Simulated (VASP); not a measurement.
The system is CaH2O2 (Portlandite).

```
CELL_PARAMETERS angstrom
3.58900 0.00000 0.00000
-1.79450 3.10817 0.00000
0.00000 0.00000 4.91100
ATOMIC_POSITIONS crystal
Ca 0.00000 0.00000 0.00000
O 0.66667 0.33333 0.23410
O 0.33333 0.66667 0.76590
H 0.66667 0.33333 0.42850
H 0.33333 0.66667 0.57150
```

Base run:

```yaml
Program: VASP 6.6.1
Functional: PBE0
Potentials_or_basis: VASP PAW PBE potentials, release 64 (Ca_sv, O, H)
Cutoff: 520 eV
k_mesh: 6 × 6 × 4
Occupations: gaussian, width 0.02 eV
Spin: no spin polarisation
```

Its results: band gap on the k mesh 6.70 eV, direct; pressure 1.0 GPa; largest force 0.416 eV/Å.

**Question.** The run is repeated on the same cell with these changes: functional from PBE0 to HSE06. What comes out?

**Answer.** Band gap on the k mesh 5.99 eV, direct; pressure 1.1 GPa; largest force 0.417 eV/Å.

Caveats: the PAW data sets were made with another functional, which shifts forces and pressure a little.

Wall time of the runs with 5 atoms in the input: HSE06 band structure, 12 min; PBE0 band structure, 13 min. They ran on 4 MPI ranks of Intel Xeon 6975P-C (Granite Rapids). Launch command: `mpirun -np 4 vasp_std > vasp.out`. This isn't a like-for-like benchmark. The hosts were shared, so the times are rough.
